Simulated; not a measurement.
A first try at a comparison of functionals at one structure of CaIn, space group Pm-3m, using the program's Python interface.

Script `xc_cain.py`:
```python
# -*- coding: utf-8 -*-
"""One structure of CaIn under several functionals."""

import warnings

import dft
import pandas as pd


def main():
    warnings.simplefilter("ignore", dft.DeckWarning)

    system = (
        dft.Lattice.of([3.843365, 0.0, 0.0], [0.0, 3.843365, 0.0], [0.0, 0.0, 3.843365])
        .atom("Ca", [0.0, 0.0, 0.0])
        .atom("In", [0.5, 0.5, 0.5])
    )

    model = (
        system.calculation()
        .kpoints(7)
        .occupations("cold", width=100 * dft.meV)
        .basis(450)
        .hubbard("Fe", "d", u_eff=4.0)
        .band_table()
    )

    rows = []
    for value in ["rpbe", "lda", "r2scan", "revpbe"]:
        rep = model.functional(value).run(threads=1, backend="cpu").report
        rows.append((value, rep["free_energy_ev"] / len(rep["lattice"]["sites"]), rep["n_iterations"], rep["gap_by_band_count_ev"], rep["n_kpoints"]))

    table = pd.DataFrame(rows, columns=["functional", "F/atom (eV)", "iterations", "gap by band count (eV)", "k-points"])
    print(table.round(5).to_string(index=False))


if __name__ == "__main__":
    main()
```

Running `python xc_cain.py` prints:
```text
Traceback (most recent call last):
  File "xc_cain.py", line 38, in <module>
    main()
    ~~~~^^
  File "xc_cain.py", line 24, in main
    .hubbard("Fe", "d", u_eff=4.0)
     ~~~~~~~^^^^^^^^^^^^^^^^^^^^^^
  ...
dft.errors.InputError: .hubbard: no 'Fe' in the crystal as it stands (species: Ca, In)  [hamiltonian.hubbard[].species]
```
(Library frames cut from the traceback.)

Why does it end like this?

The fault: a Hubbard U is put on an element that the cell lacks. Mended:

```diff
--- before
+++ after
@@ -23,3 +23,2 @@
         .basis(450)
-        .hubbard("Fe", "d", u_eff=4.0)
         .band_table()
```

After the fix:

```console
$ python xc_cain.py
functional  F/atom (eV)  iterations  gap by band count (eV)  k-points
      rpbe  -3714.18424           5                -2.97965        20
       lda  -3615.43633           6                -2.86467        20
    r2scan  -3717.33558           6                -3.40169        20
    revpbe  -3712.36644           5                -2.97032        20
```

Reading the output:
- The cutoff lies under the one recommended for these potentials in some of the runs.
- For a metal this k-point mesh is coarse: on a finer one energies can move by several to tens of meV an atom and pressures by half a GPa or more, differences at one mesh by less.
- A gap by band count of zero or less means overlapping bands, a metal, and at an odd count of electrons it is no gap at all.
- This cell is a computed structure, which may not be the phase found in nature.
- Levels are Kohn-Sham eigenvalues on this mesh, without spin-orbit coupling.
- Total energies of different functionals can't be compared; pressures, moments and gaps at this one structure can.
- The script silences the warnings on its input, which a real study should read.

(A comment or docstring line of the script was reworded after the run, the code is as it ran; lines on the test bed's own set-up are left out of the output.)
